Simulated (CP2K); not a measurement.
Crystal: ThP.

```
Th P
1.0
     4.11819    0.00000    0.00000
     2.05909    3.56646    0.00000
     2.05909    1.18882    3.36249
Th P
1 1
Direct
  0.50000 0.50000 0.50000
  0.00000 0.00000 0.00000
```

Base run:

| Quantity | Value |
| --- | --- |
| Program | CP2K 2026.2 |
| Functional | PBE |
| Potentials or basis | GTH_POTENTIALS Th GTH-PBE-q12; POTENTIAL_UZH P GTH-PBE-q5; DZVP-MOLOPT-SR-GTH, DZVP-MOLOPT-PBE-GTH basis |
| Density cutoff | 6123 eV |
| k mesh | 8 × 8 × 8 |
| Occupations | fermi-dirac, width 0.05 eV |
| Spin | no spin polarisation |

Its results: band gap on the k mesh none (metal or under the smearing width); pressure 1.9 GPa.

Task: The run is repeated on the same cell with these changes: dispersion from none to D3(BJ)+ATM. What comes out?

Result: Band gap on the k mesh none (metal or under the smearing width); pressure -1.0 GPa.

Dispersion adds attraction, which lowers the pressure at fixed volume and, as a term added to the energy, leaves the levels alone.

Caveats: spin-orbit coupling is left out, which moves the levels of the heavy elements; the basis of atomic orbitals isn't converged, which shifts pressures, moduli and gaps; pairwise dispersion overbinds metals, which lowers pressure and volume (some runs).

Run times: of two timed runs behind this (inputs of 2 atoms), the shorter took 1.8 min of wall time and the longer 2 min, on 4 threads of Arm Neoverse V1. For example: PBE single point, 1.8 min. Launch command: `OMP_NUM_THREADS=4 cp2k.psmp -i thp_scf.inp -o thp_scf.out`. The hosts were shared, so the times are rough.
